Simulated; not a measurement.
AgCl: stiffness from a series of strains

```xyz
2
Lattice="3.4340 0.0000 0.0000 0.0000 3.4340 0.0000 0.0000 0.0000 3.4340" Properties=species:S:1:pos:R:3 pbc="T T T"
Ag    0.0000    0.0000    0.0000
Cl    1.7170    1.7170    1.7170
```

Atoms are numbered in the order listed.

Structure from Materials Project entry mp-726265 (possibly hypothetical), not relaxed further.

The calculation used an electronic-structure code, DFT, PBE, all-electron LAPW, scalar-relativistic.

Sampling and basis: a Γ-centred 9×9×9 k mesh, Fermi–Dirac smearing of 0.01 eV, basis error target 1 meV/atom, no spin polarisation.

The strain is applied along the Cartesian axes of the cell as listed (the other components stay zero). Fractional coordinates are held (clamped ions).

σ is the change of stress from the unstrained cell, whose pressure is -0.12 GPa (positive in compression); in σ tension is positive, so slopes are stress–strain coefficients at that pressure.

Only quantities that a quadratic follows smoothly over the whole series are listed; rougher ones are left out.

```csv
εzz,σzz (GPa),σxx (GPa)
-0.0300,-2.62,-1.02
-0.0100,-0.81,-0.32
0.0000,0.00,0.00
0.0100,0.76,0.29
0.0200,1.48,0.57
0.0300,2.15,0.82
```

(1) Fit the series and read off the stiffness at zero strain.

(2) One run, at εzz = -0.0200, is withheld. Predict its row.

Answers

(1) Least-squares fits y = p0 + p1 x + p2 x² to the rows give σzz (GPa): p1 = 79.4, p2 = -260; σxx (GPa): p1 = 30.7, p2 = -110. So C11 = 79 GPa and C12 = 31 GPa, which gives B = (C11 + 2 C12)/3 = 47 GPa.

(2) The fits give -1.69, -0.66; the run gave -1.68, -0.66.

Time and hardware: 7 timed runs behind this (inputs of 2 atoms) took 7.9 to 10 s of wall time each (median 8.1 s), on one thread of AMD EPYC 9B14 (Zen 4) or Intel Xeon Platinum 8375C (Ice Lake). Launch command: `dft run input.yaml --threads 1 --pin off --max-ram 3072MiB --backend cpu --events-out ev --progress --plain --runs-dir out`. The hosts were shared, so the times are rough. The program was a development build.
